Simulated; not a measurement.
ZnSnN₂ (Pna2_1) from a database structure, relaxed with r2SCAN: space group Pna2_1 (No. 33), orthorhombic; conventional cell a = 5.847 Å, b = 6.733 Å, c = 5.473 Å, 13.47 Å³ an atom. Zn has 4 N at 2.05–2.07 Å; Sn has 4 N at 2.06–2.08 Å; N has 2 Zn at 2.05–2.07 Å and 2 Sn at 2.07–2.08 Å; N has 2 Zn at 2.05 Å and 2 Sn at 2.06–2.07 Å. It was then strained (uniaxial along z, other directions held), atoms relaxed again within the symmetry left. Unstrained, HSE06 gives 1.356 eV (Γ, 4×2×4 mesh), and the band edges keep their places in every row. Stress is positive in compression. No spin polarisation and no zero-point or thermal motion.

Axes as in this cell:
```
Zn Sn N
1.0
     5.84728    0.00000    0.00000
     0.00000    6.73327    0.00000
     0.00000    0.00000    5.47320
Zn Sn N
4 4 8
Cartesian
  3.4071 5.8916 5.4668
  2.4402 0.8416 2.7302
  5.3638 2.5250 2.7302
  0.4834 4.2083 5.4668
  3.4391 2.5256 5.4688
  2.4082 4.2077 2.7322
  5.3318 5.8922 2.7322
  0.5155 0.8410 5.4688
  3.4056 2.5208 2.0705
  2.4417 4.2125 4.8071
  5.3653 5.8874 4.8071
  0.4820 0.8458 2.0705
  3.3907 5.8964 2.0452
  2.4566 0.8369 4.7818
  5.3803 2.5298 4.7818
  0.4670 4.2035 2.0452
```

| strain (%) | ε | ΔE_g, HSE06 (eV) | Δσ_zz, r2SCAN (GPa) |
| --- | --- | --- | --- |
| -3.0 | -0.0300 | +0.131 | +8.48 |
| -1.0 | -0.0100 | +0.060 | +2.80 |
| +1.0 | +0.0100 | -0.060 | -2.73 |
| +2.0 | +0.0200 | -0.122 | -5.39 |
| +3.0 | +0.0300 | -0.186 | -7.97 |

(1) Fit ΔE_g = a x + b x² to these rows by least squares, with x = ε.

(2) Fit the change of σ_zz in the same way.

(3) Predict the withheld row at -2.0 % (x = -0.0200).

Results:

(1) The normal equations take Σx² = 2.400e-03, Σx³ = 8.000e-06, Σx⁴ = 1.800e-06, ΣxΔE = -1.315e-02 and Σx²ΔE = -9.830e-05, and give a = -5.38 eV, b = -30.7 eV; the largest residual is 0.009 eV.

(2) Δσ_zz = -274.5 x + (281) x² GPa. The slope, 275 GPa, is C₃₃ in these axes.

(3) ΔE_g ≈ -5.38 × (-0.0200) + (-30.7) × (-0.0200)² = +0.095 eV, and Δσ_zz ≈ +5.60 GPa. The runs give +0.103 eV and +5.63 GPa, off by +0.008 eV and +0.03 GPa.

The runs are scalar-relativistic, without spin-orbit coupling.

Where an edge lies off the special points, it is a point of the mesh or the k point where a search put PBE's edge or least direct gap, reused for the other functionals, whose own edges may lie a little apart.

The meshes of the hybrids are coarse, so their gaps aren't converged to the digits shown.

Wall time of the runs with 16 atoms in the input: r2SCAN single point (7 runs), 7.6 to 15 s each; HSE06 single point (7 runs), 90 s to 2.1 min each. They ran on one NVIDIA H100 GPU, with 2 threads of AMD EPYC 7R13 (Zen 3). The times give a sense of scale, and aren't a controlled comparison. The hosts were shared, so the times are rough. The program was a development build.
